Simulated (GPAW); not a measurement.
Hf:

```
CELL_PARAMETERS angstrom
3.19670 0.00000 0.00000
-1.59835 2.76842 0.00000
0.00000 0.00000 5.05780
ATOMIC_POSITIONS crystal
Hf 0.66667 0.33333 0.75000
Hf 0.33333 0.66667 0.25000
```

```yaml
Program: GPAW 26.7.0
Task: relaxation of cell and atoms
Functional: RPBE
Dispersion: D3(BJ)
Potentials_or_basis: the program's PAW data sets (release 1.2.1) made for this functional
Cutoff: 600 eV
Basis: pw
k_mesh: 7 × 7 × 4
Occupations: fermi-dirac, width 0.05 eV
Spin: no spin polarisation
```

At the start: pressure -23.4 GPa; volume 22.38 Å³/atom.

How do energy, volume and symmetry change on relaxing?

Over 5 steps the energy falls by 337.4 meV/atom and the volume is 18.30 Å³/atom (-18.2 %); space group P6_3/mmc (No. 194, to 0.05 Å).

Step by step:
| step | energy change (eV) | largest force (eV/Å) | pressure (GPa) | volume (Å³) |
| --- | --- | --- | --- | --- |
| 1 | 0.0000 | 0.0000 | -23.40 | 44.76 |
| 2 | -0.3834 | 0.0000 | -16.82 | 41.73 |
| 3 | -0.6724 | 0.0000 | 1.76 | 36.19 |
| 4 | -0.6749 | 0.0001 | -0.10 | 36.62 |
| 5 | -0.6749 | 0.0001 | -0.01 | 36.60 |

Final structure:
```
CELL_PARAMETERS angstrom
2.98155 0.00000 0.00000
-1.49077 2.58210 0.00000
0.00000 0.00000 4.75414
ATOMIC_POSITIONS crystal
Hf 0.66667 0.33333 0.75000
Hf 0.33333 0.66667 0.25000
```

Caveat: the real-space grid changes only in steps as the cell moves; the volume moved by over 15 % at a fixed basis, so the end points are rough; the volume moved by -18 % from the deposited cell, more than functionals usually miss; pairwise dispersion overbinds metals, which lowers pressure and volume.

The RPBE+D3(BJ) cell relaxation behind this (2 atoms in its input) needed 50 s on one thread of Arm Neoverse V2. The host was shared with other jobs.
